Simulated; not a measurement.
**Random displacements in GaP**

Theory: DFT r2SCAN, scalar-relativistic, plane waves, PAW. Settings: plane waves to 500 eV, k-mesh 6×6×6 (Γ-centred), Gaussian smearing 0.05 eV. No spin polarisation. Energies are free energies at this smearing, counted from the undisturbed cell; pressure is positive in compression.

The starting cell (relaxed at this level):

```yaml
crystal:
  lattice:
    - [5.45050, 0.00000, 0.00000]
    - [0.00000, -5.45050, 0.00000]
    - [0.00000, 0.00000, -5.45050]
  atoms:
    - { symbol: Ga, position: [0.00000, 0.50000, 0.50000] }
    - { symbol: Ga, position: [0.50000, 0.00000, 0.50000] }
    - { symbol: Ga, position: [0.50000, 0.50000, 0.00000] }
    - { symbol: Ga, position: [0.00000, 0.00000, 0.00000] }
    - { symbol: P, position: [0.75000, 0.75000, 0.75000] }
    - { symbol: P, position: [0.25000, 0.25000, 0.75000] }
    - { symbol: P, position: [0.25000, 0.75000, 0.25000] }
    - { symbol: P, position: [0.75000, 0.25000, 0.25000] }
```

The atoms are displaced (Å, in the unstrained cell):

```tsv
atom	ux	uy	uz
Ga1	-0.034	-0.024	-0.171
Ga2	-0.043	-0.023	0.059
Ga3	0.000	0.111	-0.107
Ga4	-0.035	-0.024	-0.179
P5	-0.004	0.005	0.089
P6	0.120	0.021	-0.004
P7	0.132	-0.051	0.187
P8	-0.137	-0.014	0.127
```

Strain (Voigt, engineering shear): (-0.0087, 0.0100, -0.0105, -0.0055, -0.0015, -0.0358).

**Question.** What are the energy change, the stress and the forces?

**Answer.** ΔE = 247.2 meV/atom; stress (xx, yy, zz, yz, xz, xy; compression positive) (6.09, 5.26, 4.30, 1.00, -0.41, 9.49) GPa; gap on the mesh 1.05 eV.
```tsv
atom	Fx (eV/Å)	Fy	Fz
Ga1	1.48	1.07	2.17
Ga2	0.61	0.70	0.40
Ga3	-1.03	-2.25	3.68
Ga4	0.26	0.38	2.61
P5	-0.90	-1.22	-2.00
P6	-1.88	-0.21	-0.50
P7	-1.41	0.29	-2.47
P8	2.86	1.24	-3.89
```

Cost: 1 run of about 3.1 core-minutes, on Arm Neoverse V1 (shared hosts).